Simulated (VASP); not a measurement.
Input of a VASP 6.6.1 run:

File INCAR:

```
SYSTEM = Te2W
PREC = Accurate ; ENCUT = 300
EDIFF = 1E-6 ; ISMEAR = 1
SIGMA = 0.1 ; LREAL = .FALSE.
LASPH = .TRUE. ; NELM = 80
ALGO = Normal ; ISIF = 3
LWAVE = .FALSE. ; LCHARG = .FALSE.
GGA = PE ; IBRION = 2
NSW = 90 ; EDIFFG = -0.01
```

Contents of KPOINTS:

```
regular mesh
0
G
  5 3 2
  0 0 0
```

The input POSCAR:

```
Te2W
1.0
    3.4960000000      0.0000000000      0.0000000000
    0.0000000000      6.2820000000      0.0000000000
    0.0000000000      0.0000000000     14.0700000000
Te W
8 4
Direct
    0.5000000000      0.7059000000      0.9035000000
    0.0000000000      0.2941000000      0.4035000000
    0.0000000000      0.6441000000      0.6551000000
    0.5000000000      0.3559000000      0.1551000000
    0.5000000000      0.1483000000      0.6107000000
    0.0000000000      0.8517000000      0.1107000000
    0.0000000000      0.1998000000      0.8600000000
    0.5000000000      0.8002000000      0.3600000000
    0.0000000000      0.4586000000      0.0149000000
    0.5000000000      0.5414000000      0.5149000000
    0.5000000000      0.0995000000      0.0000000000
    0.0000000000      0.9005000000      0.5000000000
```

Potentials or basis: VASP PAW PBE potentials, release 64 (Te, W).

Launch:

```console
$ cat potpaw_PBE.64/Te/POTCAR potpaw_PBE.64/W/POTCAR > POTCAR
$ mpirun -np 4 vasp_std > vasp.out
```

(1) What does it give for the band gap on the k mesh?

(2) What does it give for the relaxed volume?

(3) Estimate the relaxed cell.

(4) What does it give for the space group after relaxing (to 0.05 Å)?

Results:

(1) none (metal or under the smearing width).

(2) 28.45 Å³/atom.

(3) a = 3.476 Å, b = 6.315 Å, c = 15.556 Å, α = 90.00°, β = 90.00°, γ = 90.00°.

(4) Pmn2_1 (No. 31).

Caveat: this functional lacks dispersion, which binds the layers, so the pressure and a relaxed spacing across them are unreliable; the volume moved by +11 % from the deposited cell, more than functionals usually miss.

Run time: the PBE cell relaxation behind this (12 atoms in its input) took 6.7 min of wall time on 4 MPI ranks of Intel Xeon 6975P-C (Granite Rapids). The host was shared with other jobs, which can slow a run.
